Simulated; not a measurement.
A run of the program:

Contents of input.yaml:

```yaml
crystal:
  lattice:
    - [3.115202, 0.0, 0.0]
    - [0.0, 3.115202, 0.0]
    - [0.0, 0.0, 3.115202]
  atoms:
    - { symbol: Rh, position: [0.0, 0.0, 0.0] }
    - { symbol: Ti, position: [0.5, 0.5, 0.5] }
kpoints:
  mp_grid: { grid: [9, 9, 9] }
scf:
  occupations: { method: fermi_dirac, width: 0.05 }
hamiltonian:
  xc: pbesol
  pseudopotentials: { kind: all_electron, lapw: { basis_error: 0.001 } }
output:
  forces: true
  stress: true
relax:
  f_tol: 0.02
  max_steps: 60
  cell: { p_target: 30 }
```

Potentials or basis: all-electron LAPW, scalar-relativistic.

The run is started by

```console
$ dft run input.yaml --threads 1 --pin off --max-ram 3072MiB --backend cpu --events-out ev --progress --plain --runs-dir out
```

Hardware: 1 thread of Intel(R) Xeon(R) Processor @ 2.50GHz (Skylake/Cascade Lake), on a shared host.

Estimate the wall time of this run.

It took 65 s on 1 thread of Intel(R) Xeon(R) Processor @ 2.50GHz (Skylake/Cascade Lake), with other jobs on the host, peak memory 0.35 GiB. Counts: scf iterations 30, plane waves 341, k points 35, bands 24, ion steps 5.
